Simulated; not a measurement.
## AlH3: do the settings matter for the field gradients?

Cell: a computed structure from the Materials Project (it need not be an observed phase).

Space group Cmcm (No. 63); a = 6.4679, b = 11.0329, c = 6.5396 Å.

```csv
site,Wyckoff,site symmetry,x,y,z
Al1,8d,-1,0.2500,0.7500,0.0000
Al3,4b,2/m..,0.5000,0.0000,0.0000
H7,16h,1,0.3092,0.1023,0.0504
H9,8f,m..,0.5000,0.7144,0.0563
H10,4c,m2m,0.5000,0.9561,0.2500
H11,8g,..m,0.2929,0.2863,0.2500
```

One atom of each set is listed; the run and its k-mesh use a cell of 24 atoms with edges of 6.39, 6.39, 6.54 Å.

Reference run. All values are calculated (DFT, PBE, plane waves and PAW, scalar-relativistic, 420 eV cutoff, Γ-centred 5×5×5 k-points, Fermi–Dirac smearing 0.02 eV), not measured.

Problem. The input is changed as follows: `scf.mixing.preconditioner`: not typed → kerker_dos; `hamiltonian.xc`: pbe → r2scan; `scf.convergence.dr2_threshold`: not typed → 0.0001. What happens to V_zz (10²¹ V/m²) and η?

Solution. 

| site | V_zz reference | η reference | V_zz changed | η changed |
| --- | --- | --- | --- | --- |
| Al1 | -0.035 | 0.90 | -0.051 | 0.96 |
| Al3 | 0.13 | 0.14 | 0.14 | 0.03 |
| H7 | 1.30 | 0.17 | 1.32 | 0.16 |
| H9 | 1.35 | 0.14 | 1.37 | 0.13 |
| H10 | 1.39 | 0.12 | 1.41 | 0.11 |
| H11 | 1.39 | 0.11 | 1.40 | 0.10 |

No V_zz moves by more than 0.02. In per cent, |V_zz| changes by +1 on H (all sites that start above 0.5). The cutoff that the program takes moves with it, from 420 to 500 eV. SCF iterations: 6 and 6. New warnings: force scf threshold loose, stress scf threshold loose. In the changed run the SCF threshold is loose, yet the gradients stay close to the reference.

Of two timed runs behind this (inputs of 24 atoms), the shorter took 21 s of wall time and the longer 54 s, on one thread of Arm Neoverse V1. Launch command: `dft run input.yaml --threads 1 --pin off --max-ram 2560MiB --backend cpu --events-out ev --progress --plain --runs-dir out`. The hosts were shared with other jobs. The program was a development build.
